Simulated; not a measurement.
A run of the program:

File input.yaml:

```yaml
crystal:
  lattice:
    - [3.98, 0.0, 0.0]
    - [0.0, 3.98, 0.0]
    - [0.0, 0.0, 3.98]
  atoms:
    - { symbol: Tl, position: [0.0, 0.0, 0.0] }
    - { symbol: Br, position: [0.5, 0.5, 0.5] }
kpoints:
  mp_grid: { grid: [7, 7, 7] }
scf:
  occupations: { method: gaussian, width: 0.02 }
hamiltonian:
  xc: pbe
  pseudopotentials: { kind: all_electron, lapw: { basis_error: 0.001 } }
output:
  forces: true
  stress: true
  eigenvalues: true
```

Potentials or basis: all-electron LAPW, scalar-relativistic.

The run is started by

```console
$ dft run input.yaml --threads 1 --pin off --max-ram 3072MiB --backend cpu --events-out ev --progress --plain --runs-dir out
```

Hardware: 1 thread of Intel(R) Xeon(R) Processor @ 2.50GHz (Skylake/Cascade Lake) (shared host).

Q: Estimate the wall time of this run.

A: Wall time 9.3 s on 1 thread of Intel(R) Xeon(R) Processor @ 2.50GHz (Skylake/Cascade Lake) (shared host), peak memory 0.29 GiB. Counts: scf iterations 9, plane waves 251, k points 20, bands 36.
